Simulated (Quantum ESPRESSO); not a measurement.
A calculation with Quantum ESPRESSO 7.5 of Te2W (ASE script, structure from a POSCAR):

run.py

```python
import numpy as np
from ase.calculators.espresso import Espresso, EspressoProfile
from ase.io import read

atoms = read('POSCAR')

input_data = {
    'control': {'calculation': 'scf', 'prefix': 'pwscf', 'outdir': './tmp', 'tprnfor': True, 'tstress': True, 'disk_io': 'nowf'},
    'system': {'ecutwfc': 55.0, 'ecutrho': 440.0, 'nbnd': 67, 'occupations': 'smearing', 'smearing': 'fd', 'degauss': 0.00367493},
    'electrons': {'conv_thr': 2.4e-09, 'electron_maxstep': 120, 'mixing_beta': 0.5},
}
pseudopotentials = {'W': 'W_pbe_v1.2.uspp.F.UPF', 'Te': 'Te_pbe_v1.uspp.F.UPF'}
profile = EspressoProfile(command='mpirun -n 2 pw.x -nk 2', pseudo_dir='pseudo')
dft = Espresso(profile=profile, input_data=input_data, pseudopotentials=pseudopotentials, kpts=(8, 5, 2), koffset=(0, 0, 0))
atoms.calc = dft

print(f'energy {atoms.get_potential_energy():.8f} eV')
print('forces (eV/A)')
print(np.round(atoms.get_forces(), 6))
print('stress (eV/A^3, Voigt)')
print(np.round(atoms.get_stress(), 8))
print(f'Fermi level {dft.get_fermi_level():.4f} eV')
```

The input POSCAR:

```
Te2W
1.0
    3.4960000000      0.0000000000      0.0000000000
    0.0000000000      6.2820000000      0.0000000000
    0.0000000000      0.0000000000     14.0700000000
W Te
4 8
Direct
    0.0000000000      0.9005000000      0.5000000000
    0.5000000000      0.0995000000      0.0000000000
    0.5000000000      0.5414000000      0.5149000000
    0.0000000000      0.4586000000      0.0149000000
    0.5000000000      0.8002000000      0.3600000000
    0.0000000000      0.1998000000      0.8600000000
    0.0000000000      0.8517000000      0.1107000000
    0.5000000000      0.1483000000      0.6107000000
    0.5000000000      0.3559000000      0.1551000000
    0.0000000000      0.6441000000      0.6551000000
    0.0000000000      0.2941000000      0.4035000000
    0.5000000000      0.7059000000      0.9035000000
```

Potentials or basis: SSSP 1.3 efficiency PBE.

Command:

```sh
$ OMP_NUM_THREADS=1 python run.py
```

Question: Write the same calculation in another form: native input, structure typed inline.

Answer: As run:

File pw.in:

```
&CONTROL
  calculation = 'scf'
  prefix = 'pwscf'
  outdir = './tmp'
  pseudo_dir = './pseudo'
  tprnfor = .true.
  tstress = .true.
  disk_io = 'nowf'
/
&SYSTEM
  ibrav = 0
  nat = 12
  ntyp = 2
  ecutwfc = 55
  ecutrho = 440
  nbnd = 67
  occupations = 'smearing'
  smearing = 'fd'
  degauss = 0.00367493
/
&ELECTRONS
  conv_thr = 2.4d-09
  electron_maxstep = 120
  mixing_beta = 0.5
/
ATOMIC_SPECIES
W    183.8400 W_pbe_v1.2.uspp.F.UPF
Te   127.6000 Te_pbe_v1.uspp.F.UPF
CELL_PARAMETERS angstrom
   3.4960000000    0.0000000000    0.0000000000
   0.0000000000    6.2820000000    0.0000000000
   0.0000000000    0.0000000000   14.0700000000
ATOMIC_POSITIONS crystal
W      0.0000000000    0.9005000000    0.5000000000
W      0.5000000000    0.0995000000    0.0000000000
W      0.5000000000    0.5414000000    0.5149000000
W      0.0000000000    0.4586000000    0.0149000000
Te     0.5000000000    0.8002000000    0.3600000000
Te     0.0000000000    0.1998000000    0.8600000000
Te     0.0000000000    0.8517000000    0.1107000000
Te     0.5000000000    0.1483000000    0.6107000000
Te     0.5000000000    0.3559000000    0.1551000000
Te     0.0000000000    0.6441000000    0.6551000000
Te     0.0000000000    0.2941000000    0.4035000000
Te     0.5000000000    0.7059000000    0.9035000000
K_POINTS automatic
8 5 2 0 0 0
```

Potentials or basis: SSSP 1.3 efficiency PBE.

Launch:

```bash
$ OMP_NUM_THREADS=1 mpirun -n 2 pw.x -nk 2 -in pw.in > pw.out
```

Both were run:

|  | ASE script, structure from a POSCAR | native input, structure typed inline |
| --- | --- | --- |
| Pressure | 3.4 GPa | 3.4 GPa |
| Largest force | 0.442 eV/Å | 0.442 eV/Å |
| Band gap on the k mesh | none (metal or under the smearing width) | none (metal or under the smearing width) |

Keys that steer only the numerical path or the files written may differ.

Caveat: this functional lacks dispersion, which binds the layers, so the pressure and a relaxed spacing across them are unreliable.

Of two timed runs behind this (PBE single point; inputs of 12 atoms), the shorter took 6.2 min of wall time and the longer 6.3 min, on 2 MPI ranks of Intel Xeon 6975P-C (Granite Rapids). The hosts were shared with other jobs.
